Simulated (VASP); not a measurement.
**VASP 6.6.1 run: AlGaN2**

INCAR

```
ISMEAR = -1
LWAVE = .FALSE.
PREC = Accurate
LCHARG = .FALSE.
NBANDS = 21
IBRION = -1
NSW = 0
SIGMA = 0.02
ENCUT = 520
EDIFF = 1E-7
GGA = PE
ISIF = 2
IVDW = 21
LREAL = .FALSE.
LASPH = .TRUE.
NELM = 98
```

KPOINTS

```
KPOINTS created by Atomic Simulation Environment
0
Gamma
8 8 6
0 0 0
```

POSCAR

```
Al Ga N
 1.0000000000000000
     3.2909988873999998    0.0000000000000000    0.0000000000000000
     0.0000000000000000    3.2909988873999998    0.0000000000000000
     0.0000000000000000    0.0000000000000000    4.6376654479999999
 Al  Ga  N
   1   1   2
Cartesian
  1.6454994436999997  1.6454994436999997  2.3188327240000000
  0.0000000000000000 -0.0000000000000000 -0.0000000000000000
  1.6454994436999997  0.0000000000000000  3.4268759948265397
 -0.0000000000000000  1.6454994436999997  1.2107894531734595
```

The recommended PBE PAW datasets give the neutral cell 26 valence electrons.

Command

```
mpirun -np 1 vasp_std
```

Task: Predict the outcome of this run.

Result: It converged. Results: gap between bands v and c on the k mesh 1.85 eV; least direct gap on the k mesh 1.85 eV; pressure -17.7 GPa; largest force 0.11 eV/Å. Band v is the last that the valence electrons fill when counted band by band, and c is the next.

OSZICAR

```
N       E                     dE             d eps       ncg     rms          rms(c)
DAV:   1     0.174450712345E+03    0.17445E+03   -0.12869E+04  2760   0.172E+03
DAV:   2    -0.869040754990E+01   -0.18314E+03   -0.17123E+03  2832   0.405E+02
DAV:   3    -0.300777106179E+02   -0.21387E+02   -0.21121E+02  2949   0.108E+02
DAV:   4    -0.307187056670E+02   -0.64100E+00   -0.63968E+00  3015   0.205E+01
DAV:   5    -0.307334345044E+02   -0.14729E-01   -0.14728E-01  2924   0.290E+00    0.109E+01
DAV:   6    -0.266641620081E+02    0.40693E+01   -0.14647E+01  3906   0.439E+01    0.382E+00
DAV:   7    -0.267025810009E+02   -0.38419E-01   -0.91670E-01  2570   0.907E+00    0.269E+00
DAV:   8    -0.267082371029E+02   -0.56561E-02   -0.25570E-01  3090   0.485E+00    0.151E+00
DAV:   9    -0.266853853611E+02    0.22852E-01   -0.53249E-02  3448   0.327E+00    0.618E-01
DAV:  10    -0.266852384914E+02    0.14687E-03   -0.84089E-03  2876   0.591E-01    0.195E-01
DAV:  11    -0.266853551171E+02   -0.11663E-03   -0.10520E-03  3602   0.415E-01    0.309E-02
DAV:  12    -0.266853755195E+02   -0.20402E-04   -0.12660E-04  2790   0.882E-02    0.331E-02
DAV:  13    -0.266853776703E+02   -0.21508E-05   -0.14487E-05  3039   0.445E-02    0.104E-02
DAV:  14    -0.266853779134E+02   -0.24309E-06   -0.25846E-06  2987   0.128E-02    0.566E-03
DAV:  15    -0.266853776730E+02    0.24048E-06   -0.23493E-07  2712   0.430E-03    0.577E-04
DAV:  16    -0.266853776805E+02   -0.75743E-08   -0.23891E-08  1460   0.134E-03
   1 F= -.27200202E+02 E0= -.27200202E+02  d E =-.609626E-11
```

Standard output (part)

```
POSCAR found type information on POSCAR AlGaN
 POSCAR found :  3 types and       4 ions
 LDA part: xc-table for (Slater+PW92), standard interpolation
 POSCAR, INCAR and KPOINTS ok, starting setup
 WAVECAR not read
 entering main loop
 augmentation electrons   26.0420469729617
 total        electrons   26.0420469729617
 augmentation electrons   88.9120572126118
 total        electrons   88.9120572126118
 augmentation electrons   8.92382619444769
 soft         electrons   17.1182219993624
 total        electrons   26.0420481938101
 Hirshfeld-I algorithm:
 translations:           2           2           2
 H-I iteration:           1
 atom:           1   1.32843200759576       0.266409057314364
 atom:           2   1.35292460170343       0.213231167738123
 atom:           3  -1.34067830464955      -0.239820112526207
 atom:           4  -1.34067830464964      -0.239820112526280
 H-I iteration:           2
 atom:           1   1.55610473082445       0.227672723228693
 atom:           2   1.53711922235185       0.184194620648424
 atom:           3  -1.54661197658813      -0.205933671938578
 atom:           4  -1.54661197658818      -0.205933671938539
 H-I iteration:           3
 atom:           1   1.75136742262327       0.195262691798822
 atom:           2   1.69561634237441       0.158497120022558
 atom:           3  -1.72349188249882      -0.176879905910696
 atom:           4  -1.72349188249886      -0.176879905910683
 H-I iteration:           4
...
```

On sound settings PBE gives a gap of 1.85 eV on its mesh and a pressure of -16.4 GPa for the intended cell.

Run time: the VASP run behind this (4 atoms in its input) took 2.3 min of wall time on one MPI rank of Intel Xeon Platinum 8488C. The host was shared with other jobs, which can slow a run.
